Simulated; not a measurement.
MgTl and CaTl: one element swapped

```
CELL_PARAMETERS angstrom
3.67806 0.00000 0.00000
0.00000 3.67806 0.00000
0.00000 0.00000 3.67806
ATOMIC_POSITIONS crystal
Mg 0.00000 0.00000 0.00000
Tl 0.50000 0.50000 0.50000
```

Method: PBE, PAW datasets, plane waves to 420 eV, 9×9×9 Γ-centred mesh, fermi-dirac occupations of width 0.100 eV. Spin: none. Single points at fixed atoms.

Now every Mg is replaced by Ca on the same fractional sites, and the cell goes from 24.88 to 27.76 Å³ an atom (a = 3.815 Å, b = 3.815 Å, c = 3.815 Å, α = 90.00°, β = 90.00°, γ = 90.00°; 9×9×9 Γ-centred mesh, fermi-dirac occupations of width 0.100 eV).

Question: What changes?

Answer: The runs give:

| quantity | MgTl | CaTl |
| --- | --- | --- |
| pressure (GPa) | 0.2 | 2.6 |
| formation energy (eV/atom) | -0.040 | -0.428 |

Mean Bader charges in e: Mg +1.23 becomes Ca +1.24; Tl -1.23 → -1.24. Ca is less electronegative than Mg (Pauling 1.00 against 1.31), and the charges barely move. Neither shows a clear gap on its mesh. At these unrelaxed cells the formation energy of CaTl is the lower, by 0.39 eV an atom.

Origins: MgTl, a database entry at a slightly scaled volume; CaTl, a database entry at a slightly scaled volume.

Caveats: atoms and cells are not relaxed; pressure is positive in compression; a dash marks a value that doesn't apply or isn't given.

Timing: of two timed runs behind this (inputs of 2 atoms), the shorter took 6.1 s of wall time and the longer 12 s, on one thread (processor not recorded). The program was a development build.
